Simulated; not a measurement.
# BaTiO3 (P1): further runs

One crystal, BaTiO3, is run at these levels: r2SCAN+rVV10, PBE; tasks: relaxation of cell and atoms, single point.

All numbers are computed with an electronic-structure code; they aren't measurements. Logs are shortened: lines on timing, memory, paths and dates and some standing lists are left out, and cuts for length are marked.

## 1. The structure

The typed cell holds 10 atoms: a = 3.803 Å, b = 4.131 Å, c = 7.975 Å, α = 89.10°, β = 88.33°, γ = 89.36°.

## 2. Relaxation of cell and atoms, r2SCAN+rVV10

Input file input.yaml:

```yaml
crystal:
  lattice:
    - [-3.80268156, -0.05658243, -0.02181512]
    - [-0.02191438, -0.03167986, -4.13033488]
    - [-0.11316485, -7.97351199, -0.06307272]
  atoms:
    - { symbol: Ba, position: [0.04486322, 0.90916552, 0.49511477] }
    - { symbol: Ba, position: [0.00814907, 0.9218096, 0.02441397] }
    - { symbol: Ti, position: [0.45719229, 0.52057169, 0.20538669] }
    - { symbol: Ti, position: [0.50231709, 0.47064326, 0.76225275] }
    - { symbol: O, position: [0.48144089, 0.03993233, 0.24039032] }
    - { symbol: O, position: [0.45628989, 0.07297889, 0.69356516] }
    - { symbol: O, position: [0.5380255, 0.54058565, 0.44980358] }
    - { symbol: O, position: [0.5290554, 0.55799572, 0.03050014] }
    - { symbol: O, position: [0.98202325, 0.45739828, 0.26038045] }
    - { symbol: O, position: [0.00064341, 0.50891906, 0.83819216] }
hamiltonian:
  xc: r2scan
  pseudopotentials: { kind: paw }
  dispersion: rvv10
kpoints:
  mp_grid: { grid: [7, 7, 4] }
scf:
  occupations: { method: fermi_dirac, width: 0.05 }
output:
  forces: true
  stress: true
  eigenvalues: true
relax:
  f_tol: 0.01
  max_steps: 40
  cell: { stress_tol: 0.05 }
```

Potentials or basis: built-in PAW.

Started as:

```console
> dft run input.yaml --threads 4 --pin off --max-ram 11264MiB --backend cpu --events-out ev --progress --plain --runs-dir out
```

What it wrote:

```text
Warning: RAYON_NUM_THREADS=4 ignored (pool sized by the plan → 4); use --threads N
Engine: dft, x86_64-unknown-linux-gnu
Pseudopotentials: kind: paw
Pseudopotential: Ba, paw, valence charge 10, recommended cutoff 500 eV (meta_gga), Ba.paw
Pseudopotential: Ti, paw, valence charge 12, recommended cutoff 500 eV (meta_gga), Ti.paw
Pseudopotential: O, paw, valence charge 6, recommended cutoff 500 eV (meta_gga), O.paw
Functional definition: r2SCAN+rVV10
  parameter k0 = 0.174
  parameter k1 = 0.065
  parameter a1 = 4.9479
  exchange = r2scan_x(k0 = k0, k1 = k1, a1 = a1)
  correlation = r2scan_c + rvv10(11.95, 0.0093)
Crystal: 10 atoms, lattice volume = 125.197 Å³
Basis set: ecut = 500 eV, 3177 PW (Γ), exchange–correlation on 128×144×288 points (64 copies of the dense FFT grid, shifted against one another)
Bands: 50, of which v1, the nominal top of the filled ones, is band 40 counted from 1 (39 counted from 0)
Symmetry: 1 space group operations
Space group: P1 (ITA 1), of the structure as read, at distance tolerance 5.0e-5 Å
k-points: 99 of 196 (time reversal used)
Non-local potential: Ba, projectors of the file, l = 0: 3, l = 1: 2, l = 2: 2, l = 3: 2
Non-local potential: Ti, projectors of the file, l = 0: 3, l = 1: 2, l = 2: 3, l = 3: 1
Non-local potential: O, projectors of the file, l = 0: 2, l = 1: 2, l = 2: 1
PAW form: soft (Blöchl's): semilocal exchange-correlation on the pseudo side does not see the compensation charge
rVV10 density: all electrons in the spheres
PAW frozen core: Ba, regenerated for the run's functional (the file was generated under x = pbe(κ = 0.804, μ = 0.2195149727645171), c = pbe(β = 0.06672455060314922))
PAW frozen core: Ti, regenerated for the run's functional (the file was generated under x = pbe(κ = 0.804, μ = 0.2195149727645171), c = pbe(β = 0.06672455060314922))
PAW frozen core: O, regenerated for the run's functional (the file was generated under x = pbe(κ = 0.804, μ = 0.2195149727645171), c = pbe(β = 0.06672455060314922))
PAW one-centre angular grid: Ba, 302 points (default); XC on 160 Gauss nodes
PAW one-centre angular grid: Ti, 590 points (default); XC on 160 Gauss nodes
PAW one-centre angular grid: O, 302 points (default); XC on 160 Gauss nodes
[... 195 lines left out ...]
  E_vtau       = 73.570747  (kinetic-family band-sum trace: ∫τ·v_τ [+ j·A + Jᵃ·Aᵃ] dr)
  E_ewald      = -5620.882288
  E_core_change = -0.557728  (= ΣΔE_core)
  E_smearing   = -0.000000  (= −TS)
  E_closure    = -0.000000  (closes the sum)
  Σ components = -20360.520492   (vs F -20360.520492, Δ=0.00e0)
--- Forces (eV/Å), atoms counted from 1 ---
  atom   1  Ba    -0.00001920     0.00001328    -0.00002758
  atom   2  Ba     0.00001390     0.00006441    -0.00007421
  atom   3  Ti     0.00002498     0.00031906     0.00001255
  atom   4  Ti     0.00001730     0.00036749     0.00002639
  atom   5  O     -0.00002165    -0.00005531    -0.00000919
  atom   6  O     -0.00005319    -0.00008369     0.00000212
  atom   7  O      0.00000551    -0.00023666     0.00009040
  atom   8  O      0.00005896    -0.00029076     0.00000880
  atom   9  O     -0.00005454    -0.00004183    -0.00001291
  atom  10  O     -0.00000426    -0.00008160    -0.00004961
  max |Σ_I F_I| component: 3.32e-5 eV/Å
--- Stress (GPa, compression-positive) ---
       -0.008421       0.000551       0.000204
        0.000551      -0.007243       0.000567
        0.000204       0.000567      -0.008572
  P = ⅓ Tr σ = -0.0081 GPa (-0.081 kbar)
--- Band table (eV; the first three rows and the last of 99) ---
  k-point 0: bands = ["-48.6010", "-48.6001", "-23.8482", "-23.7923", "-23.7921", "-23.7901", "-23.7887", "-23.7877", "-15.3585", "-15.2249", "-8.0858", "-7.8539", "-7.2311", "-7.2309", "-7.2002", "-6.9240", "-0.1435", "-0.1432", "-0.1431", "0.0272", "0.0334", "0.2462", "5.9323", "7.1978", "7.2128", "7.6537", "7.6539", "7.6579", "7.8445", "7.8662", "8.2096", "8.3067", "8.5688", "8.5689", "8.7842", "8.9798", "9.0856", "9.4444", "9.5540", "9.5540", "12.6458", "12.6468", "12.7822", "12.7907", "14.0487", "14.1468", "14.6962", "14.7289", "14.7292", "15.5888"]
  k-point 1: bands = ["-48.6009", "-48.6002", "-23.8399", "-23.7996", "-23.7919", "-23.7904", "-23.7893", "-23.7880", "-15.3394", "-15.2450", "-8.0357", "-7.8620", "-7.2266", "-7.2171", "-7.2048", "-6.9907", "-0.1193", "-0.1189", "-0.0854", "0.0011", "0.0062", "0.1895", "6.1684", "7.2853", "7.3017", "7.3820", "7.6127", "7.6240", "7.9389", "7.9487", "8.2718", "8.3907", "8.4078", "8.4261", "8.6920", "9.0655", "9.1472", "9.1606", "9.4772", "9.5241", "12.6736", "12.7726", "12.8831", "12.8986", "13.8338", "13.9324", "14.7092", "14.7277", "15.1358", "15.8707"]
  k-point 2: bands = ["-48.6006", "-48.6006", "-23.8197", "-23.8197", "-23.7912", "-23.7912", "-23.7887", "-23.7887", "-15.2927", "-15.2927", "-7.9289", "-7.9289", "-7.2158", "-7.2158", "-7.1293", "-7.1293", "-0.0601", "-0.0601", "-0.0576", "-0.0576", "0.0525", "0.0525", "6.7584", "6.7584", "7.4744", "7.4744", "7.4916", "7.4916", "8.1323", "8.1323", "8.1648", "8.1648", "8.4628", "8.4628", "8.7107", "8.7107", "9.2867", "9.2867", "9.3049", "9.3049", "12.7284", "12.7284", "13.3332", "13.3332", "13.4199", "13.4199", "14.7223", "14.7223", "15.8463", "15.8463"]
  k-point 98: bands = ["-48.5998", "-48.5992", "-23.8445", "-23.8423", "-23.8361", "-23.7997", "-23.7977", "-23.7962", "-15.2038", "-15.1453", "-7.9128", "-7.5546", "-7.1702", "-7.1253", "-7.0957", "-7.0072", "-0.3251", "-0.2852", "-0.1396", "0.0065", "0.0737", "0.1801", "5.8295", "5.9513", "6.2861", "6.3855", "6.8747", "7.2012", "7.2424", "7.3379", "7.4154", "7.6224", "7.9478", "8.3998", "8.7550", "8.9334", "9.0125", "9.0246", "9.1464", "9.7237", "13.2048", "13.9471", "14.0027", "14.0846", "14.1406", "14.4022", "15.3718", "15.9777", "16.8392", "17.8471"]
--- Relaxed structure (9 steps of the walk, 8 accepted, 2 SCFs on fresh bases) ---
  F+E_penalty+E_count = -20360.52049247 eV   max|allowed force component| = 3.701e-4 eV/Å   (the final SCF, on the basis selected at the relaxed cell)
  cell:  # Å, volume = 128.4158 Å³
    - [-4.004422919361109, -0.005097113312295649, -0.005007117979216713]
    - [-0.0055053911121547595, -0.00536924168861946, -4.004467608006836]
    - [-0.010721661304080253, -8.008216407494588, -0.010186404239095975]
  atoms:
    - { symbol: Ba, position: [-0.005920455887092521, 0.9940766723598422, 0.4970520329653559] }
    - { symbol: Ba, position: [-0.005918943396557073, 0.9940742620564345, -0.0029476630924420728] }
    - { symbol: Ti, position: [0.4819069727821382, 0.4818981505771189, 0.240981957112914] }
    - { symbol: Ti, position: [0.4819062068676829, 0.48189879083090753, 0.7409820872704451] }
    - { symbol: O, position: [0.5053969126205871, 0.01321519109717792, 0.25269240361688156] }
    - { symbol: O, position: [0.505396343838954, 0.013214711103299814, 0.7526921266606801] }
    - { symbol: O, position: [0.5054075928302624, 0.5054127804409919, 0.5065804473509121] }
    - { symbol: O, position: [0.5054096799096125, 0.5054094127731402, 0.006580214616332687] }
    - { symbol: O, position: [1.0132074043151982, 0.5054008277318974, 0.25269333966235896] }
    - { symbol: O, position: [0.013208296119213776, 0.5053992010291891, 0.7526930438365619] }
```

Run time: 8.5 min. Hardware: 4 threads of Intel Xeon Platinum 8259CL at 2.50GHz (Skylake/Cascade Lake), shared host; peak memory 1.4 GiB.

Results:

| Quantity | Value |
| --- | --- |
| Free energy | -20360.5205 eV |
| Relaxed volume | 12.84 Å³/atom |
| Relaxed cell | a = 4.004 Å, b = 4.004 Å, c = 8.008 Å, α = 89.85°, β = 89.85°, γ = 89.85° |
| Space group after relaxing (to 0.05 Å) | R3m (No. 160) |
| Energy gained by relaxing | 1085.2 meV/atom |
| Ionic steps | 10 |
| Pressure after relaxing | 0.0 GPa |
| Band gap on the k mesh | 2.78 eV, indirect (least direct gap 2.96 eV) |

The path:
| step | energy change (eV) | largest force (eV/Å) | volume (Å³) |
| --- | --- | --- | --- |
| 1 | 0.0000 | 27.2148 | 125.20 |
| 2 | -6.9992 | 10.7741 | 131.68 |
| 3 | -9.7421 | 3.2928 | 131.39 |
| 4 | -10.6383 | 1.3142 | 131.39 |
| 5 | -10.8416 | 0.1268 | 128.38 |
| 6 | -10.8494 | 0.0576 | 128.60 |
| 7 | -10.8506 | 0.0022 | 128.44 |
| 8 | -10.8520 | 0.0021 | 128.44 |
| 9 | -10.8520 | 0.0004 | 128.42 |
| 10 | -10.8520 | 0.0004 | 128.42 |

Final structure:
```cif
data_structure
_symmetry_space_group_name_H-M 'P 1'
_symmetry_Int_Tables_number 1
_cell_length_a 4.0044
_cell_length_b 4.0045
_cell_length_c 8.0082
_cell_angle_alpha 89.850
_cell_angle_beta 89.850
_cell_angle_gamma 89.849
_cell_volume 128.42
loop_
_atom_site_label
_atom_site_type_symbol
_atom_site_fract_x
_atom_site_fract_y
_atom_site_fract_z
_atom_site_occupancy
Ba1 Ba 0.99408 0.99408 0.49705 1
Ba2 Ba 0.99408 0.99407 0.99705 1
Ti1 Ti 0.48191 0.48190 0.24098 1
Ti2 Ti 0.48191 0.48190 0.74098 1
O1 O 0.50540 0.01322 0.25269 1
O2 O 0.50540 0.01321 0.75269 1
O3 O 0.50541 0.50541 0.50658 1
O4 O 0.50541 0.50541 0.00658 1
O5 O 0.01321 0.50540 0.25269 1
O6 O 0.01321 0.50540 0.75269 1
```

Levels at points of the mesh, in eV from the valence-band top:
```
            k point  band 36  band 37  band 38  band 39  band 40  band 41  band 42  band 43  band 44  band 45
 (0.00, 0.00, 0.00)    -0.89    -0.78    -0.42    -0.31    -0.31     2.78     2.78     2.92     2.92     4.18
(0.00, 0.00, -0.50)    -1.16    -0.58    -0.58    -0.56    -0.56     2.86     2.86     3.47     3.47     3.55
```

Caveat: odd divisions of the mesh miss points on the zone boundary, where band edges often lie, so the gap on the mesh can be too wide; the plane-wave basis is chosen anew once the cell has moved, so the energies of steps on either side of that aren't comparable; spin-orbit coupling is left out, which moves the levels of the heavy elements; the PAW data sets come from PBE, with cores solved anew for the run's functional, which leaves a small shift of forces and pressure. r2SCAN opens gaps a little over a GGA but as a rule still falls short of measured ones.

## 3. Single point, PBE

Changes to input.yaml since step 2:

```diff
@@ -17,5 +17,4 @@
 hamiltonian:
-  xc: r2scan
+  xc: pbe
   pseudopotentials: { kind: paw }
-  dispersion: rvv10
 kpoints:
@@ -24,2 +23,4 @@
   occupations: { method: fermi_dirac, width: 0.05 }
+basis:
+  ecutwfc: "350 eV"
 output:
@@ -28,5 +29 @@
   eigenvalues: true
-relax:
-  f_tol: 0.01
-  max_steps: 40
-  cell: { stress_tol: 0.05 }
```

Potentials or basis: built-in PAW.

Started as:

```console
> dft run input.yaml --threads 4 --pin off --max-ram 11264MiB --backend cpu --events-out ev --progress --plain --runs-dir out
```

What it wrote:

```text
Warning: basis.ecutwfc = 350 eV is below the records' recommended 420 eV, and the density's cutoff is lower with it unless basis.ecutrho_ratio is high enough to keep the records' density cutoff: compare with a run at a higher cutoff
Warning: RAYON_NUM_THREADS=4 ignored (pool sized by the plan → 4); use --threads N
[... 2 set-up lines as earlier in the session ...]
Pseudopotential: Ba, paw, valence charge 10, recommended cutoff 420 eV (normal), Ba.paw
Pseudopotential: Ti, paw, valence charge 12, recommended cutoff 420 eV (normal), Ti.paw
Pseudopotential: O, paw, valence charge 6, recommended cutoff 420 eV (normal), O.paw
Functional definition: PBE
[... 61 lines left out ...]
  atom   7  O      0.31870285    -5.66638948     0.51687713
  atom   8  O     -2.41772453    23.68154555    -0.74059763
  atom   9  O     -0.36802882     2.17374713    -0.87369139
  atom  10  O     -0.44351521     3.65144777     1.48999885
  max |Σ_I F_I| component: 1.03e-4 eV/Å
--- Stress (GPa, compression-positive) ---
       30.686415      -7.561746      -1.499449
       -7.561746      58.760312      -0.978873
       -1.499449      -0.978873      20.278799
  P = ⅓ Tr σ = 36.5752 GPa (365.752 kbar)
--- Band table (eV; the first three rows and the last of 99) ---
  k-point 0: bands = ["-46.5404", "-44.3629", "-22.9551", "-22.7871", "-22.7432", "-22.4592", "-20.4086", "-20.3366", "-14.2244", "-13.1958", "-7.3249", "-6.7432", "-6.4275", "-5.3758", "-4.5496", "-4.0989", "0.2412", "0.4605", "1.0243", "1.5697", "1.7206", "1.9294", "5.3664", "5.9147", "6.0906", "7.1926", "7.3253", "7.5312", "7.7376", "7.9247", "8.1981", "8.7091", "8.9681", "9.4252", "9.9331", "10.4195", "10.4834", "10.5521", "11.2518", "11.7370", "12.1788", "13.2505", "13.8603", "14.0318", "14.2039", "14.6641", "15.9958", "16.2575", "16.2933"]
  k-point 1: bands = ["-46.5405", "-44.3629", "-22.9551", "-22.7865", "-22.7431", "-22.4601", "-20.4087", "-20.3367", "-14.2221", "-13.1995", "-7.3197", "-6.7127", "-6.4447", "-5.3913", "-4.5522", "-4.1077", "0.2415", "0.4587", "1.0390", "1.5449", "1.7258", "1.9374", "5.3968", "5.8989", "6.1403", "7.1514", "7.3197", "7.4912", "7.8012", "7.9096", "8.2176", "8.7681", "8.9546", "9.3717", "9.9479", "10.3670", "10.4486", "10.5551", "11.2617", "11.7204", "12.1634", "13.2458", "13.8547", "14.0101", "14.1991", "14.6713", "15.9697", "16.3554", "16.5184"]
  k-point 2: bands = ["-46.5404", "-44.3629", "-22.9551", "-22.7859", "-22.7428", "-22.4610", "-20.4087", "-20.3366", "-14.2197", "-13.2033", "-7.3146", "-6.6763", "-6.4674", "-5.4069", "-4.5547", "-4.1165", "0.2419", "0.4570", "1.0550", "1.5206", "1.7298", "1.9453", "5.4280", "5.8877", "6.1884", "7.1271", "7.3229", "7.4273", "7.8672", "7.9148", "8.2121", "8.8609", "8.9189", "9.3239", "9.9624", "10.2716", "10.4517", "10.5585", "11.2718", "11.7029", "12.1475", "13.2492", "13.8559", "13.9879", "14.1862", "14.6876", "15.9768", "16.4441", "16.6095"]
  k-point 98: bands = ["-46.5384", "-44.3604", "-22.9577", "-22.8252", "-22.7642", "-22.4525", "-20.4923", "-20.3482", "-14.0063", "-12.9968", "-7.1516", "-6.8313", "-6.5988", "-4.9966", "-4.7432", "-4.2827", "0.1282", "0.4832", "0.7692", "1.3707", "1.6242", "1.8224", "5.2490", "5.5707", "6.1843", "6.7465", "7.0491", "7.3076", "7.7029", "7.7513", "8.0889", "8.5527", "9.0240", "9.3794", "9.6706", "9.9228", "10.5216", "10.9173", "11.2639", "11.5966", "12.6931", "12.9202", "13.5884", "13.9520", "14.7188", "15.3189", "16.1741", "16.5761", "17.0829"]
```

It took 12 s on 4 threads of Intel Xeon Platinum 8259CL at 2.50GHz (Skylake/Cascade Lake), shared host; peak memory 0.71 GiB.

Results:

- Free energy: -20308.2059 eV
- Pressure: 36.6 GPa
- Largest force: 26.563 eV/Å
- Band gap on the k mesh: 0.33 eV, indirect (least direct gap 0.44 eV)

Forces in eV/Å, atoms in the order of the input:
```
Ba    1.950   2.249  -1.871
Ba    0.617  -0.416  -5.827
Ti    2.262 -26.023   4.824
Ti   -0.100   2.125   0.535
O    -0.145   1.469   1.773
O    -1.673  -3.244   0.173
O     0.319  -5.666   0.517
O    -2.418  23.682  -0.741
O    -0.368   2.174  -0.874
O    -0.444   3.651   1.490
```

Stress tensor (GPa, compression positive):
```
30.69 -7.56 -1.50
-7.56 58.76 -0.98
-1.50 -0.98 20.28
```

Levels at points of the mesh, in eV from the valence-band top:
```tsv
k point	band 36	band 37	band 38	band 39	band 40	band 41	band 42	band 43	band 44	band 45
(0.00, 0.00, 0.00)	-1.40	-1.33	-1.26	-0.56	-0.08	0.36	1.44	2.05	2.22	2.39
(0.00, 0.00, -0.50)	-1.54	-1.36	-1.26	-0.54	-0.11	0.33	1.43	2.04	2.17	2.37
```

Caveat: the pressure on the cell as given is tens of GPa; odd divisions of the mesh miss points on the zone boundary, where band edges often lie, so the gap on the mesh can be too wide; the pressure holds a Pulay correction of +6.0 GPa for the finite cutoff; spin-orbit coupling is left out, which moves the levels of the heavy elements; forces of over 1 eV/Å show positions far from the minimum, so gaps and moduli don't describe the material at rest; the cutoff lies under the one recommended for these potentials.
